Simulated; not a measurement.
# How much do the gradients of SO2 depend on the method?

Cell: a computed structure from the Materials Project (it need not be an observed phase).

```cif
data_SO2
_symmetry_space_group_name_H-M 'Aea2'
_symmetry_Int_Tables_number 41
_cell_length_a 5.9035
_cell_length_b 5.7980
_cell_length_c 6.1014
_cell_angle_alpha 90.000
_cell_angle_beta 90.000
_cell_angle_gamma 90.000
loop_
_atom_site_label
_atom_site_type_symbol
_atom_site_symmetry_multiplicity
_atom_site_Wyckoff_symbol
_atom_site_fract_x
_atom_site_fract_y
_atom_site_fract_z
S S 4 a 0.5000 0.0000 0.4961
O O 8 b 0.3580 0.1536 0.6199
```

One atom of each set is listed; the run and its k-mesh use a cell of 6 atoms with edges of 5.90, 4.21, 4.21 Å.

First run. Method: Kohn–Sham DFT, PBE, plane waves and PAW, scalar-relativistic, 420 eV cutoff, Γ-centred 6×8×8 k-points, Fermi–Dirac smearing 0.01 eV.

```csv
site,V_zz (10²¹ V/m²),η
S,-16.17,0.69
O,-10.37,0.12
```

Second run. The same atoms and settings, except that the functional is r2SCAN and the cutoff is 500 eV.

(1) Given the first result, estimate the second.

Results:

(1) 

```json
{"site": "S", "V_zz": "-16.73", "η": "0.69", "change of V_zz": "-0.56"}
{"site": "O", "V_zz": "-10.91", "η": "0.13", "change of V_zz": "-0.54"}
```

The largest change of V_zz is on S, from -16.17 to -16.73. In per cent, |V_zz| changes by +4 on S, +5 on O (all sites that start above 0.5).

For the first run: The calculated pressure of 5 GPa (PBE) comes partly from the unrelaxed atoms: it is 1.9 GPa once they are relaxed in the same cell. The largest force is 1.1 eV/Å, so the atoms aren't at the calculated equilibrium and relaxing them would move these values.
For the second run: The largest force is 0.3 eV/Å, so the atoms aren't at the calculated equilibrium and relaxing them would move these values.

Timing: 3 timed runs behind this (inputs of 6 atoms) took 29 to 70 s of wall time each, on one thread of Arm Neoverse V1. Launch command: `dft run input.yaml --threads 1 --pin off --max-ram 3072MiB --backend cpu --events-out ev --progress --plain --runs-dir out`. The hosts were shared, and the program was a development build.
